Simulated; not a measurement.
A series in volume scale on ZnSe

All results are calculated. Free energy against uniform scaling of the volume at fixed shape and fractions; periodic cell, basis, potentials, k mesh and filling as listed.

The cell before it is scaled or strained (space group P4/nmm, No. 129):
```
CELL_PARAMETERS angstrom
4.10770 0.00000 0.00000
0.00000 4.10770 0.00000
0.00000 0.00000 6.07040
ATOMIC_POSITIONS crystal
Zn 0.00000 0.00000 0.00000
Zn 0.50000 0.50000 0.00000
Se 0.00000 0.50000 0.24628
Se 0.50000 0.00000 0.75372
```

Settings of every row: functional PBEsol; dispersion none; potentials PAW; wave cutoff 470 eV; density cutoff 1880 eV; k mesh 6x6x4; k shift 0x0x0; occupations fixed; smearing width 0 eV; spin none.

Limits: a layered crystal: even scaling strains the bonds within the layers, so this curve is stiffer than the crystal under pressure; the cell comes from a prototype or a list of computed structures and needn't be the stable phase.

| row | volume scale | V (Å³/atom) | energy above lowest point (meV/atom) |
| --- | --- | --- | --- |
| 1 | 0.9 | 23.046 | 12 |
| 2 | 0.925 | 23.686 | 2.5 |
| 3 | 0.95 | 24.326 | 0 |
| 4 | 0.975 | 24.967 | 3.5 |
| 5 | 1 | 25.607 | 12.3 |
| 6 | 1.025 | 26.247 | ? |
| 7 | 1.05 | 26.887 | 42.6 |
| 8 | 1.075 | 27.527 | 63.1 |
| 9 | 1.1 | 28.167 | 86.5 |

Question: what energy above lowest point should row 6 give?

Worked fit of energy above lowest point. Take u = (V_r/V)^(2/3) − 1 with V_r = 25.287 Å³ an atom, which is twice the finite (Eulerian) strain; such expansions in the strain, on which the Birch-Murnaghan equation of state is built, carry the rest volume and the bulk modulus. The shown rows have u = 0.06382, 0.04457, 0.02617, 0.00853, -0.00835, -0.04008, -0.05501, -0.06938. Least squares give energy above lowest point = 7.29 − 519.3 × u + 9138 × u² + 2426 × u³ meV/atom; a parabola predicts inner rows, each left out in turn, worse (root mean square 0.17 against 0.035 meV/atom). All shown rows lie on it to the printed digit. Its lowest point lies at u = 0.0281, or V = 24.26 Å³ an atom, and the curvature there gives the bulk modulus at fixed shape and fractions, B = (4/9)(1 + u)² E″(u)/V = 58 GPa. Letting shape and atoms relax would as a rule lower it, by much in layered, chain or molecular crystals. The withheld row has u = -0.02453, so the fit gives 7.29 − 519.3 × (-0.02453) + 9138 × (-0.02453)² + 2426 × (-0.02453)³ = 25.5 meV/atom.

The calculation gave 25.5 meV/atom. The fit meets it to the printed digit.

Cost: 9 timed runs behind this (inputs of 4 atoms) took 4.6 to 5.5 s of wall time each (median 4.7 s), on one thread of Arm Neoverse V2. The hosts were shared with other jobs. The program was a development build.
